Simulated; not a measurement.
Calculated gradients around a point defect for CaF2 with Cs replacing Ca

Defect: Cs replacing Ca, cell charge -1, 24 atoms; a supercell of CaF2 (fluorite type, Fm-3m) built from a computed structure from the Materials Project (it need not be an observed phase), with the ions relaxed around the defect (PBE).

```cif
data_CsCa7F16
_symmetry_space_group_name_H-M 'Fm-3m'
_symmetry_Int_Tables_number 225
_cell_length_a 11.0321
_cell_length_b 11.0321
_cell_length_c 11.0321
_cell_angle_alpha 90.000
_cell_angle_beta 90.000
_cell_angle_gamma 90.000
loop_
_atom_site_label
_atom_site_type_symbol
_atom_site_symmetry_multiplicity
_atom_site_Wyckoff_symbol
_atom_site_fract_x
_atom_site_fract_y
_atom_site_fract_z
Cs Cs 4 a 0.0000 0.0000 0.0000
Ca2 Ca 24 d 0.2500 0.2500 0.0000
Ca8 Ca 4 b 0.5000 0.5000 0.5000
F9 F 32 f 0.3789 0.3789 0.3789
F12 F 32 f 0.8589 0.6411 0.6411
```

One atom of each set is listed; the run and its k-mesh use a cell of 24 atoms with edges of 7.80, 7.80, 7.80 Å.

The numbers come from a DFT calculation (PBE, plane waves and PAW, scalar-relativistic, 420 eV cutoff, Γ-centred 3×3×3 k-points, Fermi–Dirac smearing 0.01 eV, cell charge -1).

Conventions: |V_zz| ≥ |V_yy| ≥ |V_xx|, η = (V_xx − V_yy)/V_zz, C_Q = eQV_zz/h.

Moments used: Q(133Cs) = -3.430 mb; Q(43Ca) = -40.80 mb. A dash for C_Q marks nuclei without such a moment.

Problem. List the sites by distance from the defect with their parameters.

Solution. The run is not spin-polarised.

```tsv
site	atoms alike	distance (Å)	to the next image (Å)	V_zz (10²¹ V/m²)	η	C_Q (MHz)
Cs	1	0.00	7.80	0.00	–	0
F12	8	2.70	5.81	-2.56	0.00	–
Ca2	6	3.90	3.90	-2.13	0.32	2.10
F9	8	4.59	4.59	-1.18	0.00	–
Ca8	1	5.52	5.52	0.00	–	0
```

In the pure host every site is cubic and has no gradient, so all of these come from the defect and its images.

The impurity has 8 F at 2.70 Å.

The defect repeats with the cell of 24 atoms, so it feels its images. Ca2, F9 and Ca8 lie about as near to a second image as to the first, so V_zz and η there (zeros too) aren't those beside a lone defect. The relaxation keeps the site symmetry m-3m of the start, so the impurity can't leave its site; a start off the site could end lower. A uniform background compensates the cell's charge. Without spin–orbit coupling (the program notes it for Cs) the gradients can shift by some per cent, and by up to a factor of two, as the program warns.

A run of the calculation behind this (24 atoms in its input) took 53 s of wall time on one thread of Arm Neoverse V1. The command was `dft run input.yaml --threads 1 --pin off --max-ram 2560MiB --backend cpu --events-out ev --progress --plain --runs-dir out`. The machine was shared, so the time is rough. The program was a development build.
